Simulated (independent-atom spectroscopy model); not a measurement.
Photoelectron survey of Ba₃BAsO₃

Material: Ba₃BAsO₃, density 5.034 g/cm³ (from a cell in the Crystallography Open Database). Simulated survey. Each area is atoms × Dirac-Hartree-Slater cross section × dipole angular factor (unpolarised light) × TPP-2M mean free path, with flat transmission and tabulated elemental binding energies, so there are no chemical shifts. The TPP-2M gap parameter is set to 0, which shortens the paths if the solid is an insulator. Listed are full shells bound by more than 14 eV, with kinetic energy above 150 eV and area above 1 % of the strongest (a doublet is listed only if both partners pass the cuts on binding and kinetic energy, and then whole if its stronger partner passes 1 %); Auger lines and the 2s levels of N, O and F are left out, and shallow levels are bands in real solids.

Conditions: photon energy 1486.7 eV, 60° between source and analyser.

```tsv
binding energy (eV)	assignment	relative intensity
14.8	Ba 5p3/2	2.9
17.0	Ba 5p1/2	1.4
30.3	Ba 5s	1.5
41.7	As 3d	4.1
89.9	Ba 4d5/2	23.1
92.6	Ba 4d3/2	16.0
141.2	As 3p3/2	5.9
146.2	As 3p1/2	3.1
178.6	Ba 4p3/2	17.7
188.0	B 1s	1.1
192.0	Ba 4p1/2	8.6
204.7	As 3s	2.9
253.5	Ba 4s	7.1
532.0	O 1s	15.1
780.5	Ba 3d5/2	100.0
795.7	Ba 3d3/2	68.0
1063.0	Ba 3p3/2	33.2
1137.0	Ba 3p1/2	13.4
1293.0	Ba 3s	6.9
```

Question: How do the shares of the listed intensity compare with the atomic fractions?

Answer: Ba: 90.3 % of the intensity, 37.5 % of the atoms; As: 4.8 % of the intensity, 12.5 % of the atoms; O: 4.6 % of the intensity, 37.5 % of the atoms; B: 0.3 % of the intensity, 12.5 % of the atoms. Subshell cross sections and mean free paths differ from peak to peak.
